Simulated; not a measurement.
Input and command of a calculation (plane waves; scalar-relativistic PAW potentials unless the input names others):

```yaml
crystal:
  lattice:
    - [3.1999393905, -5.47e-08, 0.0005917777]
    - [-5.47e-08, 3.1999393905, 0.0005917777]
    - [1.6003792968, 1.6003792968, 2.2360036355]
  atoms:
    - { symbol: Nb, position: [0.0, 0.0, 0.0] }
    - { symbol: C, position: [0.5, 0.5, 0.0] }
basis:
  ecutwfc: 500
kpoints:
  mp_grid: { grid: [11, 11, 15] }
hamiltonian:
  xc: r2scan
scf:
  occupations: { method: gaussian, width: 0.1 }
  mixing: { preconditioner: kerker, algorithm: msr1, beta: 0.3, ndim: 8 }
output:
  forces: true
  eigenvalues: true
  stress: true
```

```bash
dft run input.yaml --threads 2 --pin off --max-ram 5120MiB --backend cpu --events-out ev --progress --plain --runs-dir out
```

Abridged log:
```
Basis set: ecut = 500 eV, 561 PW (Γ), exchange–correlation on 96×96×96 points (64 copies of the dense FFT grid, shifted against one another)
Bands: 13, of which v1, the nominal top of the filled ones, is band 9 counted from 1 (8 counted from 0)
Symmetry: 4 space group operations
k-points: 498 of 1815
SCF iter   1: F=—  HF=-4816.556903 eV  |F-HF|=—  |Δ(HF+E_count)|=         —  Δρ=1.46e-2  dr2=6.27e-2  dr2_τ=1.48e-1  ethr=1.77e-3  ⟨swp⟩=5.0  Hψ=35607  notcnv=0
SCF iter   2: F=—  HF=-4816.564800 eV  |F-HF|=—  |Δ(HF+E_count)|=   7.90e-3  Δρ=9.15e-3  dr2=2.06e-2  dr2_τ=7.43e-4  ethr=3.69e-4  ⟨swp⟩=2.0  Hψ=11482  notcnv=0  defer=166
SCF iter   3: F=—  HF=-4816.562322 eV  |F-HF|=—  |Δ(HF+E_count)|=   2.48e-3  Δρ=2.60e-3  dr2=5.96e-4  dr2_τ=5.99e-5  ethr=1.21e-4  ⟨swp⟩=2.3  Hψ=8585  notcnv=0  defer=166
SCF iter   4: F=—  HF=-4816.562673 eV  |F-HF|=—  |Δ(HF+E_count)|=   3.51e-4  Δρ=8.56e-4  dr2=1.06e-4  dr2_τ=1.76e-6  ethr=3.51e-6  ⟨swp⟩=2.2  Hψ=8466  notcnv=0  defer=166
SCF iter   5: F=—  HF=-4816.562782 eV  |F-HF|=—  |Δ(HF+E_count)|=   1.09e-4  Δρ=2.53e-4  dr2=1.18e-5  dr2_τ=2.52e-7  ethr=6.26e-7  ⟨swp⟩=2.0  Hψ=8413  notcnv=0  defer=166
SCF iter   6: F=—  HF=-4816.562809 eV  |F-HF|=—  |Δ(HF+E_count)|=   2.72e-5  Δρ=4.55e-5  dr2=3.21e-7  dr2_τ=2.51e-8  ethr=6.97e-8  ⟨swp⟩=2.1  Hψ=10169  notcnv=0  defer=166
SCF iter   7: F=-4816.562810 eV  HF=-4816.562810 eV  |F-HF|=1.06e-8  |Δ(HF+E_count)|=   8.12e-7  Δρ=1.12e-5  dr2=3.83e-8  dr2_τ=6.06e-9  ethr=5.88e-10  ⟨swp⟩=7.0  Hψ=32359  notcnv=0
SCF 1 converged in 7 iterations: F = -4816.562810 eV  dr2 = 3.83e-8
SCF converged after 7 iterations
Free energy (F): -4816.562810 eV
Harris-Foulkes:  -4816.562810 eV  (|F-HF|=1.06e-8)
Internal energy: -4816.559703 eV  (E = F + TS)
E sigma→0 (E₀):  -4816.561257 eV
Entropy (-TS):   -0.003106 eV (-1.553 meV/atom)
Fermi energy:    18.467253 eV
--- Forces (eV/Å), atoms counted from 1 ---
  atom   1  Nb     0.00000000     0.00000000     0.00000000
  atom   2  C      0.00000000     0.00000000     0.00000000
--- Stress (GPa, compression-positive) ---
       -7.448159       0.057184      -0.021164
        0.057184      -7.448159      -0.021164
       -0.021164      -0.021164      -0.072336
  P = ⅓ Tr σ = -4.9896 GPa (-49.896 kbar)
```

Apart from outputs and empty bands, the input differs from a reference run on usual settings in scf.mixing.preconditioner: not typed → "kerker"; scf.mixing.algorithm: not typed → "msr1"; scf.mixing.beta: not typed → 0.3; scf.mixing.ndim: not typed → 8. The reference, at the same geometry (not necessarily relaxed), gave pressure -4.99 GPa, largest force 0.000 eV/Å, no gap on the mesh. This run converged in 7 SCF iterations (reference: 6) with an energy at zero smearing within 0.01 meV/atom of the reference's, pressure -4.99 GPa, largest force 0.000 eV/Å, no gap on the mesh.

Time: 8.7 s on 2 threads of Arm Neoverse V2 (shared host), peak memory 0.5 GiB.